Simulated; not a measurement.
## TiOs (Pm-3m)

The calculation used DFT PBE, scalar-relativistic, plane waves, PAW.

Plane waves to 420 eV, a k mesh through Γ of 14×14×14 on the computed 2-atom cell and Gaussian smearing (0.10 eV); no spin polarisation.

The structure is relaxed at this level of theory with its symmetry kept. Whether it is the stable form of this composition wasn't checked.

```
Ti Os
1.0
     3.09475    0.00000    0.00000
     0.00000    3.09475    0.00000
     0.00000    0.00000    3.09475
Ti Os
1 1
Direct
  0.50000 0.50000 0.50000
  0.00000 0.00000 0.00000
```

Q: Formation energy from the elements' standard states (uncorrected)?

A: -0.703 eV/atom.

Q: Density of states at the Fermi level?

A: 0.37 states/eV per cell.

Q: Löwdin character within 0.5 eV of the Fermi level?

A: Ti 3d 50 %, Os 5d 25 %, unprojected 17 %.

Q: Bulk modulus?

A: 246 GPa.

Q: Its pressure derivative?

A: 4.3.

Q: Bader charges (e)?

A: Ti (1 in the cell) 1.42, Os (1 in the cell) -1.42.

Spin-orbit coupling is left out, which matters for the bands of heavy elements.

Timing: 11 of the runs behind this (inputs of 2 atoms) needed 2.8 to 21 s of wall time each (median 4.3 s), on 1 to 4 threads of Arm Neoverse V1 (where recorded). Some hosts were shared, and the program was a development build.
